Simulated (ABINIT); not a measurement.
Crystal: CuPt.

```
Pt Cu
1.0
     1.36230    0.78652    4.24445
    -1.36230    0.78652    4.24445
     0.00000   -1.57305    4.24445
Pt Cu
1 1
Direct
  0.50000 0.50000 0.50000
  0.00000 0.00000 0.00000
```

The cell comes from a database or a generator and needn't be the stable form of this composition.

Base run:

```yaml
Program: ABINIT 10.8.3 (patched build)
Functional: PBE
Potentials_or_basis: JTH PAW PBE v2.0
Cutoff: 707 eV
k_mesh: 11 × 11 × 11
Occupations: fermi-dirac, width 0.05 eV
Spin: no spin polarisation
```

Its results: band gap on the k mesh none (metal or under the smearing width); pressure 5.9 GPa.

Question: The run is repeated on the same cell with these changes: potentials or basis from JTH PAW PBE v2.0 to SPMS NC PBE v1.0; cutoff from 707 eV to 1007 eV; valence electrons from 29 to 37. What comes out?

Answer: Band gap on the k mesh none (metal or under the smearing width); pressure 5.5 GPa.

Run times: of two timed runs behind this (PBE single point; inputs of 2 atoms), the shorter took 4.5 min of wall time and the longer 7.5 min, on one thread of Arm Neoverse V2. Launch command: `abinit run.abi > log 2>&1`. The hosts were shared, so the times are rough.
